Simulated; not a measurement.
Write the native input for the program that does the following.

| Item | Value |
| --- | --- |
| Task | relaxation of cell and atoms |
| Functional | PBE |
| Dispersion | D4 |
| Potentials or basis | built-in PAW |
| Cutoff | 420 eV (not typed: the program's choice for these potentials) |
| k mesh | 8 × 8 × 8 |
| Occupations | fermi-dirac, width 0.05 eV |
| Spin | no spin polarisation |

The system is NbRu.

```
Ru Nb
1.0
     3.18400    0.00000    0.00000
     0.00000    3.18400    0.00000
     0.00000    0.00000    3.18400
Ru Nb
1 1
Direct
  0.50000 0.50000 0.50000
  0.00000 0.00000 0.00000
```

The input as run:

input.yaml

```yaml
crystal:
  lattice:
    - [3.184, 0.0, 0.0]
    - [0.0, 3.184, 0.0]
    - [0.0, 0.0, 3.184]
  atoms:
    - { symbol: Ru, position: [0.5, 0.5, 0.5] }
    - { symbol: Nb, position: [0.0, 0.0, 0.0] }
hamiltonian:
  xc: pbe
  pseudopotentials: { kind: paw }
  dispersion: d4
kpoints:
  mp_grid: { grid: [8, 8, 8] }
scf:
  occupations: { method: fermi_dirac, width: 0.05 }
output:
  forces: true
  stress: true
  eigenvalues: true
relax:
  f_tol: 0.01
  max_steps: 40
  cell: { stress_tol: 0.05 }
```

Potentials or basis: built-in PAW.

Run with:

```bash
$ dft run input.yaml --threads 2 --pin off --max-ram 5632MiB --backend cpu --events-out ev --progress --plain --runs-dir out
```

It gave:

```
Relaxed volume                         : 15.72 Å³/atom
Relaxed cell                           : a = 3.156 Å, b = 3.156 Å, c = 3.156 Å, α = 90.00°, β = 90.00°, γ = 90.00°
Space group after relaxing (to 0.05 Å) : Pm-3m (No. 221)
Energy gained by relaxing              : 8.0 meV/atom
Ionic steps                            : 4
Pressure after relaxing                : 0.0 GPa
Band gap on the k mesh                 : none (metal or under the smearing width)
```

Caveat: the plane-wave basis is chosen anew once the cell has moved, so the energies of steps on either side of that aren't comparable; pairwise dispersion overbinds metals, which lowers pressure and volume.

Wall time 4.9 s on 2 threads of Arm Neoverse V1, with other jobs on the host, peak memory 0.31 GiB.
